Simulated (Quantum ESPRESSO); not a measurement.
# CuO (Tenorite) (Cc) in Quantum ESPRESSO: reference runs

How does CuO (Tenorite) come out in PBE? The cell is run as given and disturbed.

All numbers are computed with Quantum ESPRESSO 7.5; they aren't measurements. Logs are shortened: lines on timing, memory, paths and dates and some standing lists are left out, and cuts for length are marked.

**1. The structure**

The structure is monoclinic, space group Cc (No. 9). The conventional cell has a = 4.689 Å, b = 3.427 Å, c = 5.132 Å, α = 90.00°, β = 99.65°, γ = 90.00°. Around Cu (site symmetry 1) lie 4 O at 1.91 to 2.02 Å. O (site symmetry 1) is surrounded by 4 Cu at 1.91 to 2.02 Å.

**2. Single point, PBE**

pw.in reads:

```
&CONTROL
  calculation = 'scf'
  prefix = 'pwscf'
  outdir = './tmp'
  pseudo_dir = './pseudo'
  tprnfor = .true.
  tstress = .true.
  disk_io = 'low'
/
&SYSTEM
  ibrav = 0
  celldm(1) = 8
  nat = 4
  ntyp = 2
  ecutwfc = 55
  ecutrho = 440
  nbnd = 25
  occupations = 'smearing'
  smearing = 'fd'
  degauss = 0.00367493
/
&ELECTRONS
  conv_thr = 8d-10
  electron_maxstep = 120
  mixing_beta = 0.5
/
ATOMIC_SPECIES
Cu    63.5460 Cu.paw.z_11.ld1.psl.v1.0.0-low.upf
O     15.9990 O.pbe-n-kjpaw_psl.0.1.UPF
CELL_PARAMETERS alat
  0.5538432947630  -0.4047320927417   0.0000000000000
  0.5538432947630   0.4047320927417   0.0000000000000
 -0.2032765058352   0.0000000000000   1.1951186408959
ATOMIC_POSITIONS crystal
Cu     0.4968000000    0.0032000000    0.5000000000
Cu     0.0032000000    0.4968000000    0.0000000000
O      0.4056000000    0.5714000000    0.7537000000
O      0.5714000000    0.4056000000    0.2537000000
K_POINTS automatic
10 10 5 0 0 0
```

pp_density.in reads:

```
&INPUTPP
  prefix = 'pwscf'
  outdir = './tmp'
  filplot = 'density.dat'
  plot_num = 0
/
&PLOT
  nfile = 1
  filepp(1) = 'density.dat'
  iflag = 3
  output_format = 6
  fileout = 'density.cube'
/
```

pp_potential.in reads:

```
&INPUTPP
  prefix = 'pwscf'
  outdir = './tmp'
  filplot = 'potential.dat'
  plot_num = 11
/
&PLOT
  nfile = 1
  filepp(1) = 'potential.dat'
  iflag = 3
  output_format = 6
  fileout = 'potential.cube'
/
```

Potentials or basis: SSSP 1.3 efficiency PBE.

Started as:

```sh
> OMP_NUM_THREADS=1 mpirun -n 2 pw.x -nk 2 -in pw.in > pw.out
> OMP_NUM_THREADS=1 mpirun -n 1 pp.x -in pp_density.in > pp_density.out
> OMP_NUM_THREADS=1 mpirun -n 1 pp.x -in pp_potential.in > pp_potential.out
```

pw.out:

```text
This program is part of the open-source Quantum ESPRESSO suite
     for quantum simulation of materials; please cite
         "P. Giannozzi et al., J. Phys.:Condens. Matter 21 395502 (2009);
         "P. Giannozzi et al., J. Phys.:Condens. Matter 29 465901 (2017);
         "P. Giannozzi et al., J. Chem. Phys. 152 154105 (2020);
     in publications or presentations arising from this work. More details at

     file Cu.paw.z_11.ld1.psl.v1.0.0-low.upf: wavefunction(s)  4S 3D renormalized
     file O.pbe-n-kjpaw_psl.0.1.UPF: wavefunction(s)  2P renormalized
     Message from routine setup:
     using ibrav=0 with symmetry is DISCOURAGED, use correct ibrav instead

     K-points division:     npool     =       2
     Subspace diagonalization in iterative solution of the eigenvalue problem:
     a serial algorithm will be used

     G-vector sticks info
     --------------------
     sticks:   dense  smooth     PW     G-vecs:    dense   smooth      PW
     Sum        1009     499    163                42765    15113    2697

     Using Slab Decomposition

     bravais-lattice index     =            0
     lattice parameter (alat)  =       8.0000  a.u.
     unit-cell volume          =     274.3251 (a.u.)^3
     number of atoms/cell      =            4
     number of atomic types    =            2
     number of electrons       =        34.00
     number of Kohn-Sham states=           25
     kinetic-energy cutoff     =      55.0000  Ry
     charge density cutoff     =     440.0000  Ry
     scf convergence threshold =      8.0E-10
     mixing beta               =       0.5000
     number of iterations used =            8  plain     mixing
     Exchange-correlation= SLA  PW   PBX  PBC
                           (   1   4   3   4   0   0   0)

     celldm(1)=   8.000000  celldm(2)=   0.000000  celldm(3)=   0.000000
     celldm(4)=   0.000000  celldm(5)=   0.000000  celldm(6)=   0.000000

     crystal axes: (cart. coord. in units of alat)
               a(1) = (   0.553843  -0.404732   0.000000 )
               a(2) = (   0.553843   0.404732   0.000000 )
               a(3) = (  -0.203277   0.000000   1.195119 )

     reciprocal axes: (cart. coord. in units 2 pi/alat)
               b(1) = (  0.902782 -1.235385  0.153553 )
               b(2) = (  0.902782  1.235385  0.153553 )
               b(3) = ( -0.000000  0.000000  0.836737 )

     PseudoPot. # 1 for Cu read from file:
     Cu.paw.z_11.ld1.psl.v1.0.0-low.upf
     Pseudo is Projector augmented-wave + core cor, Zval = 11.0
     Generated using &quot;atomic&quot; code by A. Dal Corso  v.6.3MaX
     Shape of augmentation charge: PSQ
     Using radial grid of 1199 points,  6 beta functions with:
                l(1) =   0
                l(2) =   0
                l(3) =   1
                l(4) =   1
                l(5) =   2
                l(6) =   2
     Q(r) pseudized with 0 coefficients

     PseudoPot. # 2 for O  read from file:
     O.pbe-n-kjpaw_psl.0.1.UPF
     Pseudo is Projector augmented-wave + core cor, Zval =  6.0
     Generated using "atomic" code by A. Dal Corso  v.5.0.99 svn rev. 10869
     Shape of augmentation charge: BESSEL
     Using radial grid of 1095 points,  4 beta functions with:
                l(1) =   0
                l(2) =   0
                l(3) =   1
                l(4) =   1
     Q(r) pseudized with 0 coefficients

     atomic species   valence    mass     pseudopotential
     Cu               11.00    63.54600     Cu( 1.00)
     O                 6.00    15.99900     O ( 1.00)

      2 Sym. Ops. (no inversion) found ( 1 have fractional translation)

   Cartesian axes

     site n.     atom                  positions (alat units)
         1        Cu     tau(   1) = (   0.1752834  -0.1997758   0.5975593  )
         2        Cu     tau(   2) = (   0.2769216   0.1997758   0.0000000  )
         3        O      tau(   3) = (   0.3878954   0.0671046   0.9007609  )
         4        O      tau(   4) = (   0.4895336  -0.0671046   0.3032016  )

     number of k points=   141  Fermi-Dirac smearing, width (Ry)=  0.0037

     Number of k-points >= 100: set verbosity='high' to print them.

     Dense  grid:    42765 G-vectors     FFT dimensions: (  40,  40,  72)

     Smooth grid:    15113 G-vectors     FFT dimensions: (  25,  25,  48)

     Initial potential from superposition of free atoms

     starting charge      33.9995, renormalised to      34.0000
     Starting wfcs are   26 randomized atomic wfcs
     Checking if some PAW data can be deallocated...

     Self-consistent Calculation

     iteration #  1     ecut=    55.00 Ry     beta= 0.50
     Davidson diagonalization with overlap
     ethr =  1.00E-02,  avg # of iterations =  4.7

     total energy              =    -508.89151183 Ry
     estimated scf accuracy    <       1.02628874 Ry

     iteration #  2     ecut=    55.00 Ry     beta= 0.50
     Davidson diagonalization with overlap
     ethr =  3.02E-03,  avg # of iterations =  2.0

     total energy              =    -509.09390019 Ry
     estimated scf accuracy    <       1.96048242 Ry

     iteration #  3     ecut=    55.00 Ry     beta= 0.50
     Davidson diagonalization with overlap
     ethr =  3.02E-03,  avg # of iterations =  2.0

     total energy              =    -509.38735946 Ry
     estimated scf accuracy    <       0.01236875 Ry

     iteration #  4     ecut=    55.00 Ry     beta= 0.50
     Davidson diagonalization with overlap
     ethr =  3.64E-05,  avg # of iterations =  4.2

     total energy              =    -509.38955620 Ry
     estimated scf accuracy    <       0.00220888 Ry

     iteration #  5     ecut=    55.00 Ry     beta= 0.50
     Davidson diagonalization with overlap
     ethr =  6.50E-06,  avg # of iterations =  3.2

     total energy              =    -509.38971068 Ry
     estimated scf accuracy    <       0.00004659 Ry

     iteration #  6     ecut=    55.00 Ry     beta= 0.50
     Davidson diagonalization with overlap
     ethr =  1.37E-07,  avg # of iterations =  3.5

     total energy              =    -509.38972402 Ry
     estimated scf accuracy    <       0.00000559 Ry

     iteration #  7     ecut=    55.00 Ry     beta= 0.50
     Davidson diagonalization with overlap
     ethr =  1.64E-08,  avg # of iterations =  2.1

     total energy              =    -509.38972507 Ry
     estimated scf accuracy    <       0.00000120 Ry

     iteration #  8     ecut=    55.00 Ry     beta= 0.50
     Davidson diagonalization with overlap
     ethr =  3.52E-09,  avg # of iterations =  1.3

     total energy              =    -509.38972524 Ry
     estimated scf accuracy    <       0.00000002 Ry

     iteration #  9     ecut=    55.00 Ry     beta= 0.50
     Davidson diagonalization with overlap
     ethr =  7.33E-11,  avg # of iterations =  3.5

     total energy              =    -509.38972525 Ry
     estimated scf accuracy    <          3.5E-09 Ry

     iteration # 10     ecut=    55.00 Ry     beta= 0.50
     Davidson diagonalization with overlap
     ethr =  1.03E-11,  avg # of iterations =  2.1

     End of self-consistent calculation

     Number of k-points >= 100: set verbosity='high' to print the bands.

     the Fermi energy is     9.8108 ev

!    total energy              =    -509.38972526 Ry
     total all-electron energy =     -6920.843042 Ry
     estimated scf accuracy    <          3.9E-10 Ry
     smearing contrib. (-TS)   =      -0.00140668 Ry
     internal energy E=F+TS    =    -509.38831858 Ry

     The total energy is F=E-TS. E is the sum of the following terms:
     one-electron contribution =     -82.61822822 Ry
     hartree contribution      =      81.82064274 Ry
     xc contribution           =    -104.00742557 Ry
     ewald contribution        =    -205.84197510 Ry
     one-center paw contrib.   =    -198.74133242 Ry

     convergence has been achieved in  10 iterations

     Forces acting on atoms (cartesian axes, Ry/au):

     atom    1 type  1   force =    -0.02497895   -0.01381791    0.00967933
     atom    2 type  1   force =    -0.02497895    0.01381791    0.00967933
     atom    3 type  2   force =     0.02497895   -0.01153216   -0.00967933
     atom    4 type  2   force =     0.02497895    0.01153216   -0.00967933

     Total force =     0.059316     Total SCF correction =     0.000007

     Computing stress (Cartesian axis) and pressure

          total   stress  (Ry/bohr**3)                   (kbar)     P=       54.17
   0.00035553  -0.00000000  -0.00012064           52.30       -0.00      -17.75
   0.00000000   0.00042749  -0.00000000            0.00       62.89       -0.00
  -0.00012064  -0.00000000   0.00032171          -17.75       -0.00       47.33

=------------------------------------------------------------------------------=
   JOB DONE.
=------------------------------------------------------------------------------=
```

It took 47 s on 2 MPI ranks of Arm Neoverse V2, shared host; peak memory 0.38 GiB.

What came out:

| Item | Value |
| --- | --- |
| Free energy | -6930.6003 eV |
| Pressure | 5.4 GPa |
| Largest force | 0.775 eV/Å |
| Band gap on the k mesh | none (metal or under the smearing width) |

Forces on the atoms (eV/Å):
```
Cu  -0.642 -0.355  0.249
Cu  -0.642  0.355  0.249
O    0.642 -0.297 -0.249
O    0.642  0.297 -0.249
```

Stress tensor (GPa, compression positive):
```
 5.23  0.00 -1.77
 0.00  6.29  0.00
-1.77  0.00  4.73
```

Caveat: the run has no spin polarisation; semilocal functionals often make such compounds metallic where correlation or magnetic order opens a gap, which also shifts bond lengths.

**3. Single point, PBE (atoms moved at random, drawn with an rms of 0.05 Å)**

pw.in reads:

```
&CONTROL
  calculation = 'scf'
  prefix = 'pwscf'
  outdir = './tmp'
  pseudo_dir = './pseudo'
  tprnfor = .true.
  tstress = .true.
  disk_io = 'nowf'
/
&SYSTEM
  ibrav = 0
  nat = 4
  ntyp = 2
  ecutwfc = 55
  ecutrho = 440
  nbnd = 25
  occupations = 'smearing'
  smearing = 'fd'
  degauss = 0.00367493
/
&ELECTRONS
  conv_thr = 8d-10
  electron_maxstep = 120
  mixing_beta = 0.5
/
ATOMIC_SPECIES
Cu    63.5460 Cu.paw.z_11.ld1.psl.v1.0.0-low.upf
O     15.9990 O.pbe-n-kjpaw_psl.0.1.UPF
CELL_PARAMETERS angstrom
   2.3446500000   -1.7134000000    0.0000000000
   2.3446500000    1.7134000000    0.0000000000
  -0.8605543552    0.0000000000    5.0594363927
ATOMIC_POSITIONS crystal
Cu     0.5057020000   -0.0099960000    0.4952360000
Cu     0.0115430000    0.5010150000   -0.0027230000
O      0.4001180000    0.5775250000    0.7609880000
O      0.5763470000    0.4140770000    0.2581400000
K_POINTS automatic
10 10 5 0 0 0
```

Potentials or basis: SSSP 1.3 efficiency PBE.

Started as:

```sh
> OMP_NUM_THREADS=1 mpirun -n 2 pw.x -nk 2 -in pw.in > pw.out
```

pw.out:

```text
This program is part of the open-source Quantum ESPRESSO suite
     for quantum simulation of materials; please cite
         "P. Giannozzi et al., J. Phys.:Condens. Matter 21 395502 (2009);
         "P. Giannozzi et al., J. Phys.:Condens. Matter 29 465901 (2017);
         "P. Giannozzi et al., J. Chem. Phys. 152 154105 (2020);
     in publications or presentations arising from this work. More details at

     file Cu.paw.z_11.ld1.psl.v1.0.0-low.upf: wavefunction(s)  4S 3D renormalized
     file O.pbe-n-kjpaw_psl.0.1.UPF: wavefunction(s)  2P renormalized

     K-points division:     npool     =       2
     Subspace diagonalization in iterative solution of the eigenvalue problem:
     a serial algorithm will be used

     G-vector sticks info
     --------------------
     sticks:   dense  smooth     PW     G-vecs:    dense   smooth      PW
     Sum        1009     499    163                42765    15113    2697

     Using Slab Decomposition

     bravais-lattice index     =            0
     lattice parameter (alat)  =       5.4877  a.u.
     unit-cell volume          =     274.3251 (a.u.)^3
     number of atoms/cell      =            4
     number of atomic types    =            2
     number of electrons       =        34.00
     number of Kohn-Sham states=           25
     kinetic-energy cutoff     =      55.0000  Ry
     charge density cutoff     =     440.0000  Ry
     scf convergence threshold =      8.0E-10
     mixing beta               =       0.5000
     number of iterations used =            8  plain     mixing
     Exchange-correlation= SLA  PW   PBX  PBC
                           (   1   4   3   4   0   0   0)

     celldm(1)=   5.487734  celldm(2)=   0.000000  celldm(3)=   0.000000
     celldm(4)=   0.000000  celldm(5)=   0.000000  celldm(6)=   0.000000

     crystal axes: (cart. coord. in units of alat)
               a(1) = (   0.807391  -0.590017   0.000000 )
               a(2) = (   0.807391   0.590017   0.000000 )
               a(3) = (  -0.296336   0.000000   1.742240 )

     reciprocal axes: (cart. coord. in units 2 pi/alat)
               b(1) = (  0.619279 -0.847433  0.105332 )
               b(2) = (  0.619279  0.847433  0.105332 )
               b(3) = ( -0.000000  0.000000  0.573974 )

     PseudoPot. # 1 for Cu read from file:
     Cu.paw.z_11.ld1.psl.v1.0.0-low.upf
     Pseudo is Projector augmented-wave + core cor, Zval = 11.0
     Generated using &quot;atomic&quot; code by A. Dal Corso  v.6.3MaX
     Shape of augmentation charge: PSQ
     Using radial grid of 1199 points,  6 beta functions with:
                l(1) =   0
                l(2) =   0
                l(3) =   1
                l(4) =   1
                l(5) =   2
                l(6) =   2
     Q(r) pseudized with 0 coefficients

     PseudoPot. # 2 for O  read from file:
     O.pbe-n-kjpaw_psl.0.1.UPF
     Pseudo is Projector augmented-wave + core cor, Zval =  6.0
     Generated using "atomic" code by A. Dal Corso  v.5.0.99 svn rev. 10869
     Shape of augmentation charge: BESSEL
     Using radial grid of 1095 points,  4 beta functions with:
                l(1) =   0
                l(2) =   0
                l(3) =   1
                l(4) =   1
     Q(r) pseudized with 0 coefficients

     atomic species   valence    mass     pseudopotential
     Cu               11.00    63.54600     Cu( 1.00)
     O                 6.00    15.99900     O ( 1.00)

     No symmetry found

   Cartesian axes

     site n.     atom                  positions (alat units)
         1        Cu     tau(   1) = (   0.2534723  -0.3042706   0.8628198  )
         2        Cu     tau(   2) = (   0.4146415   0.2887968  -0.0047441  )
         3        O      tau(   3) = (   0.5638320   0.1046731   1.3258235  )
         4        O      tau(   4) = (   0.7231631  -0.0957421   0.4497418  )

     number of k points=   252  Fermi-Dirac smearing, width (Ry)=  0.0037

     Number of k-points >= 100: set verbosity='high' to print them.

     Dense  grid:    42765 G-vectors     FFT dimensions: (  40,  40,  72)

     Smooth grid:    15113 G-vectors     FFT dimensions: (  25,  25,  45)

     Initial potential from superposition of free atoms

     starting charge      33.9995, renormalised to      34.0000
     Starting wfcs are   26 randomized atomic wfcs
     Checking if some PAW data can be deallocated...

     Self-consistent Calculation

     iteration #  1     ecut=    55.00 Ry     beta= 0.50
     Davidson diagonalization with overlap
     ethr =  1.00E-02,  avg # of iterations =  4.6

     total energy              =    -508.87263904 Ry
     estimated scf accuracy    <       1.04700934 Ry

     iteration #  2     ecut=    55.00 Ry     beta= 0.50
     Davidson diagonalization with overlap
     ethr =  3.08E-03,  avg # of iterations =  2.1

     total energy              =    -509.09476200 Ry
     estimated scf accuracy    <       1.98934143 Ry

     iteration #  3     ecut=    55.00 Ry     beta= 0.50
     Davidson diagonalization with overlap
     ethr =  3.08E-03,  avg # of iterations =  2.0
[... 57 lines left out ...]
     total energy              =    -509.38388231 Ry
     estimated scf accuracy    <       0.00000001 Ry

     iteration # 12     ecut=    55.00 Ry     beta= 0.50
     Davidson diagonalization with overlap
     ethr =  3.36E-11,  avg # of iterations =  4.0

     total energy              =    -509.38388232 Ry
     estimated scf accuracy    <          1.8E-09 Ry

     iteration # 13     ecut=    55.00 Ry     beta= 0.50
     Davidson diagonalization with overlap
     ethr =  5.32E-12,  avg # of iterations =  1.7

     End of self-consistent calculation

     Number of k-points >= 100: set verbosity='high' to print the bands.

     the Fermi energy is     9.8021 ev

!    total energy              =    -509.38388232 Ry
     total all-electron energy =     -6920.837199 Ry
     estimated scf accuracy    <          1.1E-10 Ry
     smearing contrib. (-TS)   =      -0.00138241 Ry
     internal energy E=F+TS    =    -509.38249991 Ry

     The total energy is F=E-TS. E is the sum of the following terms:
     one-electron contribution =     -82.77751825 Ry
     hartree contribution      =      81.89713283 Ry
     xc contribution           =    -104.01292766 Ry
     ewald contribution        =    -205.74735350 Ry
     one-center paw contrib.   =    -198.74183331 Ry

     convergence has been achieved in  13 iterations

     Forces acting on atoms (cartesian axes, Ry/au):

     atom    1 type  1   force =    -0.00837144    0.00900106    0.03483348
     atom    2 type  1   force =    -0.04450016    0.02068027    0.03221477
     atom    3 type  2   force =     0.03609638   -0.02919722   -0.04182967
     atom    4 type  2   force =     0.01677522   -0.00048412   -0.02521858

     Total force =     0.098148     Total SCF correction =     0.000014

     Computing stress (Cartesian axis) and pressure

          total   stress  (Ry/bohr**3)                   (kbar)     P=       62.90
   0.00046182  -0.00000220  -0.00019232           67.94       -0.32      -28.29
  -0.00000220   0.00044132   0.00005205           -0.32       64.92        7.66
  -0.00019232   0.00005205   0.00037968          -28.29        7.66       55.85

=------------------------------------------------------------------------------=
   JOB DONE.
=------------------------------------------------------------------------------=
```

Wall time 88 s (2 MPI ranks of Arm Neoverse V2, shared host); peak memory 0.44 GiB.

What came out:

```
Free energy            : -6930.5208 eV
Pressure               : 6.3 GPa
Largest force          : 1.607 eV/Å
Band gap on the k mesh : none (metal or under the smearing width)
```

Forces in eV/Å, atoms in the order of the input:
```
Cu  -0.215  0.231  0.896
Cu  -1.144  0.532  0.828
O    0.928 -0.751 -1.075
O    0.431 -0.012 -0.648
```

Levels at points of the mesh, in eV from the Fermi level:
| k point | band 15 | band 16 | band 17 | band 18 | band 19 | band 20 |
| --- | --- | --- | --- | --- | --- | --- |
| (0.00, 0.00, 0.00) | -2.06 | -1.63 | 0.21 | 0.92 | 1.68 | 6.02 |
| (0.00, -0.50, 0.00) | -1.48 | -1.35 | -0.11 | 0.36 | 4.87 | 6.28 |
| (-0.50, -0.50, 0.00) | -1.67 | -1.21 | -0.65 | 1.02 | 3.38 | 6.95 |
| (0.50, 0.00, 0.00) | -1.48 | -1.38 | 0.00 | 0.27 | 4.92 | 6.29 |

Caveat: the run has no spin polarisation; semilocal functionals often make such compounds metallic where correlation or magnetic order opens a gap, which also shifts bond lengths.
